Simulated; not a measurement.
# Two inputs for Rb3H5Pt

Cell: a computed structure from the Materials Project (it need not be an observed phase), atoms as given.

Space group P4/mbm (No. 127); a = 7.7341, c = 5.9553 Å.

```csv
site,Wyckoff,site symmetry,x,y,z
Rb1,2a,4/m..,0.5000,0.5000,0.0000
Rb3,4h,m.2m,0.1838,0.6838,0.5000
H7,2b,4/m..,0.5000,0.5000,0.5000
H9,8k,..m,0.6080,0.1080,0.8068
Pt,2d,m.mm,0.5000,0.0000,0.0000
```

One atom of each set is listed.

Reference run. Level of theory: DFT, PBE, plane waves and PAW, scalar-relativistic, 420 eV cutoff, Γ-centred 4×4×5 k-points, Fermi–Dirac smearing 0.05 eV.

(1) The input is changed as follows: `kpoints.mp_grid.grid`: [4, 4, 5] → [6, 6, 8]; `basis.xc_grid`: not typed → 2; `hamiltonian.xc`: pbe → rpbe. What happens to V_zz (10²¹ V/m²) and η?

Answers

(1) 

| site | V_zz reference | η reference | V_zz changed | η changed |
| --- | --- | --- | --- | --- |
| Rb1 | -1.77 | 0.00 | -1.73 | 0.00 |
| Rb3 | -2.49 | 0.40 | -2.43 | 0.37 |
| H7 | -0.035 | 0.00 | -0.036 | 0.00 |
| H9 | 1.30 | 0.04 | 1.30 | 0.04 |
| Pt | 64.2 | 0.06 | 64.8 | 0.05 |

The largest change of V_zz is on Pt, from 64.2 to 64.8. In per cent, |V_zz| changes by -2 on Rb, +1 on H, +1 on Pt (all sites that start above 0.5). SCF iterations: 7 and 7.

On the reference run: Spin–orbit coupling is left out, which by the program's warning shifts gradients at and beside heavy atoms such as Pt by some per cent, and by up to a factor of two.

Cost: of two timed runs behind this (inputs of 18 atoms), the shorter needed 31 s of wall time and the longer 79 s, on one thread of Intel Xeon Platinum 8375C (Ice Lake). Launch command: `dft run input.yaml --threads 1 --pin off --max-ram 2560MiB --backend cpu --events-out ev --progress --plain --runs-dir out`. The hosts were shared with other jobs. The program was a development build.
